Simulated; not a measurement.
BaAlGeH (P3m1), axial (c/a) deformation path

The calculation used DFT LDA, scalar-relativistic, plane waves, PAW. Settings: plane waves to 420 eV, k-mesh 9×9×6 (Γ-centred), Gaussian smearing 0.05 eV. Spin–orbit coupling is left out, which matters for the heavy elements here. No spin polarisation. Energies are free energies at this smearing, counted from the undisturbed cell; pressure is positive in compression.

Zero of the scan (as given, not relaxed at this level; it stands at -2.7 GPa):

```
Ba Al Ge H
1.0
     4.34484    0.00000    0.00000
    -2.17242    3.76274    0.00000
     0.00000    0.00000    5.21606
Ba Al Ge H
1 1 1 1
Cartesian
  2.1724 3.7627 0.0000
  2.1724 1.2542 2.8141
  0.0000 2.5085 2.3738
  2.1724 1.2542 4.5395
```

At fixed volume and fractional coordinates, lengths along (0.000, 0.000, 1.000) are scaled against those across it; ρ is that ratio over its starting value.

| ρ | ΔE (meV/atom) | pressure (GPa) | gap on the mesh (eV) |
| --- | --- | --- | --- |
| 0.800 | 176.0 | -2.8 | 0.21 |
| 0.850 | 94.0 | -3.2 | 0.45 |
| 0.920 | 25.5 | -3.2 | 0.67 |
| 0.960 | 6.6 | -3.0 | 0.69 |
| 1.000 | 0.0 | -2.7 | 0.73 |
| 1.050 | 6.9 | -2.2 | 0.71 |
| 1.100 | 28.5 | -1.5 | 0.61 |
| 1.200 | 108.6 | 0.4 | 0.32 |
| 1.300 | 228.7 | 2.6 | 0.00 |

Where the gap reads zero the k-mesh, chosen for the insulator, is on the coarse side.

Run times: 9 of the runs behind this (LDA single point; inputs of 4 atoms) needed 7.6 to 8.9 s of wall time each (median 8.6 s), on one thread (processor not recorded). The program was a development build.
